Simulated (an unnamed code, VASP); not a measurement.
BeTe: VASP beside the unnamed code

The input INCAR:

```
PREC = Accurate
ENCUT = 520
EDIFF = 1E-6
ISMEAR = 0
SIGMA = 0.02
LREAL = False
LASPH = True
NELM = 100
ALGO = Normal
ISIF = 2
LWAVE = False
LCHARG = False
GGA = PS
NBANDS = 11
```

Contents of KPOINTS:

```
regular mesh
0
Gamma
  9 9 8
```

File POSCAR:

```
BeTe
1.0
    3.9832742200      0.0000000044      0.0002460905
   -1.9916371062      3.4496166669     -0.0002460904
    1.9918358911     -1.1499869879      3.2293605962
Be Te
1 1
Direct
    0.0002975687     -0.0002975687     -0.0009026961
    0.7497024313      0.2502975687      0.7509026961
```

Input for the unnamed code:

```yaml
crystal:
  lattice:
    - [3.98327422, 4.4e-09, 0.0002460905]
    - [-1.9916371062, 3.4496166669, -0.0002460904]
    - [1.9918358911, -1.1499869879, 3.2293605962]
  atoms:
    - { symbol: Be, position: [0.0002975687, -0.0002975687, -0.0009026961] }
    - { symbol: Te, position: [0.7497024313, 0.2502975687, 0.7509026961] }
basis:
  ecutwfc: 420
kpoints:
  mp_grid: { grid: [9, 9, 8] }
  band_path: { path: [VBM, CBM], npoints: 2 }
hamiltonian:
  xc: pbesol
scf:
  occupations: { method: gaussian, width: 0.02 }
output:
  forces: true
  stress: true
  eigenvalues: true
```

Change from the starting cell: band edges of the strained film's bulk.

Alike in both runs: task single point; functional PBEsol; k mesh 9 × 9 × 8; occupations gaussian, width 0.02 eV; no spin polarisation.

|  | VASP | unnamed code |
| --- | --- | --- |
| version | VASP 6.6.1 | unnamed code |
| potentials or method | VASP PAW PBE potentials, release 64 (Be, Te) | scalar-relativistic, plane waves, PAW |
| plane-wave cutoff (eV) | 520 | 420 |
| valence electrons in the cell | 8 | 18 |

```tsv
	VASP	unnamed code	unnamed code less VASP
gap on the k mesh at the Fermi level (eV)	1.84	1.86	+0.018
least direct gap on the mesh (eV)	3.53	3.55	+0.021
pressure (GPa)	-0.2	-0.5	-0.26
largest component of the traceless stress (GPa)	0.48	0.48	-0.003
```

The two sets of potentials don't hold the same shells in valence.

Caveats: the PAW data sets were made with another functional, which shifts forces and pressure a little (VASP); spin-orbit coupling is left out, which moves the levels of the heavy elements; an odd mesh through Γ misses points on the zone boundary, where band edges often lie.
